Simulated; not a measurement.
## What DFT gives for RbLaS₂

```xyz
4
Lattice="4.3295 0.0000 0.0000 -2.1648 3.7495 0.0000 -2.1648 1.2498 7.7029" Properties=species:S:1:pos:R:3 pbc="T T T"
La    0.0000    2.4996    3.8515
S    -2.1648    3.7495    5.4005
S     2.1648    1.2498    2.3024
Rb    0.0000    0.0000    0.0000
```

Single point with PBE, no spin polarisation. Cutoff 420 eV, PAW datasets, 7×7×7 Γ-centred k mesh, gaussian filling (width 0.0461 eV).

Q: Which atom feels the largest force, and which way?

A: The largest is on S2 (and as large on other atoms): 0.19 eV/Å, components (0.00, 0.00, -0.19). It makes 58° with the line to a nearest neighbour, La1 at 2.94 Å.

Q: Describe some of the short contacts.

A: La–S at 2.94 Å: least valence density 0.26 e/Å³ and ELF 0.23 there. S–Rb at 3.40 Å: least valence density 0.08 e/Å³ and ELF 0.05 there, a closed-shell (ionic or weak) contact. Both are smooth PAW fields, read partly inside the augmentation spheres.

Q: What does the stress say?

A: The pressure is -0.5 GPa (compression positive), so with the atoms held at these fractions the cell is close to zero pressure.

Q: Is there a gap, and of what kind?

A: The gap is 2.64 eV, indirect (the least direct gap found is 2.84 eV). A semilocal functional usually gives too small a gap.

Q: How is the charge shared?

A: Bader charges in e: Rb +0.79, La +1.86, S -1.32. In the mean La gives up most and S takes most.

Origin: a database entry at a rescaled volume. Caveats: f levels without a U or exact exchange are poorly placed.

Cost: the run behind this (4 atoms in its input) took 31 s of wall time on one thread (processor not recorded). The program was a development build.
